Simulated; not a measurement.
This script makes an equation of state with a fit of TlBiF4, space group P4/mmm with the Python package of the program (0.2.0).

The script, `eos.py`:
```python
# -*- coding: utf-8 -*-
"""Energy against volume for TlBiF4, with a fit."""

import dft as az
import numpy as np
from scipy.optimize import curve_fit

VECTORS = np.array([
    [3.976582, 0.0, 0.0],
    [0.0, 3.976582, 0.0],
    [0.0, 0.0, 6.614389],
])
SITES = [
    ("Tl", (0.0, 0.0, 0.0)),
    ("Bi", (0.5, 0.5, 0.5)),
    ("F", (0.5, 0.0, 0.69755)),
    ("F", (0.0, 0.5, 0.30245)),
    ("F", (0.5, 0.0, 0.30245)),
    ("F", (0.0, 0.5, 0.69755)),
]


def on_lattice(cell):
    crystal = az.Crystal(lattice=az.Lattice.of(cell))
    for symbol, position in SITES:
        crystal = crystal.atom(symbol, position)
    return crystal

def vinet(v, e0, v0, b0, b1):
    eta = (v / v0) ** (1 / 3)
    return e0 + 2 * b0 * v0 / (b1 - 1) ** 2 * (2 - (5 + 3 * b1 * (eta - 1) - 3 * eta) * np.exp(-1.5 * (b1 - 1) * (eta - 1)))

# scale the volume, keep shape and fractions
volumes, energies, pressures = [], [], []
for scale in np.linspace(0.88, 1.12, 7):
    cell = VECTORS * scale ** (1 / 3)
    calc = (
        on_lattice(cell).calculation()
        .occupations("fixed")
        .functional(az.Functional.LDA)
        .basis(35 * az.Ry)
        .kpoints(6, 6, 4)
        .stress()
    )
    report = calc.run().report
    volumes.append(abs(np.linalg.det(cell)) / len(SITES))
    energies.append(report["free_energy_ev"] / len(SITES))
    pressures.append(np.trace(report["stress_gpa"]) / 3)
    print(f"V = {volumes[-1]:8.4f} A^3/atom  F = {energies[-1]:.5f} eV/atom  P = {pressures[-1]:8.3f} GPa")

guess = (min(energies), volumes[int(np.argmin(energies))], 0.5, 4.5)
(e0, v0, b0, b1), _ = curve_fit(vinet, np.array(volumes), np.array(energies), p0=guess, maxfev=20000)
print(f"Vinet fit: V0 = {v0:.4f} A^3/atom, B0 = {160.21766 * b0:.1f} GPa, B1 = {b1:.2f}")
print("largest residual", round(1000 * float(np.abs(vinet(np.array(volumes), e0, v0, b0, b1) - energies).max()), 3), "meV/atom")
```

Its results, one of them left out:

| V (Å³/atom) | F less the lowest row shown (meV/atom) |
| --- | --- |
| 15.341 | 38.05 |
| 16.038 | 8.84 |
| 16.735 | 0.00 |
| 17.432 | ? |
| 18.130 | 27.00 |
| 18.827 | 56.71 |
| 19.524 | 94.16 |

What is the missing energy at 17.432 Å³ an atom?

A third-order Birch-Murnaghan fit, E = E0 + (9 V0 B0 / 16) [(t - 1)³ B' + (t - 1)² (6 - 4t)] with t = (V0/V)^(2/3), through the 6 rows shown gives V0 = 16.743 Å³, B0 = 87.7 GPa, B' = 4.77 and E0 = 0.01 meV. At V = 17.432 Å³, t = 0.97344, and the fit interpolates to 7.20 meV. The run gave 7.20 meV, a miss of 0.01 meV.

What to keep in mind:
- Shape and fractional positions are held along the curve, so the bulk modulus is an upper value where they are free to relax.
- Pressure is positive in compression.
- Spin-orbit coupling, which matters for elements this heavy, is left out.
- This cell is a computed structure, which may not be the phase found in nature.
- Hardware and time: 40 s on 1 thread of Intel(R) Xeon(R) Platinum 8259CL CPU @ 2.50GHz (Skylake/Cascade Lake), on a shared host, peak memory 0.56 GiB.
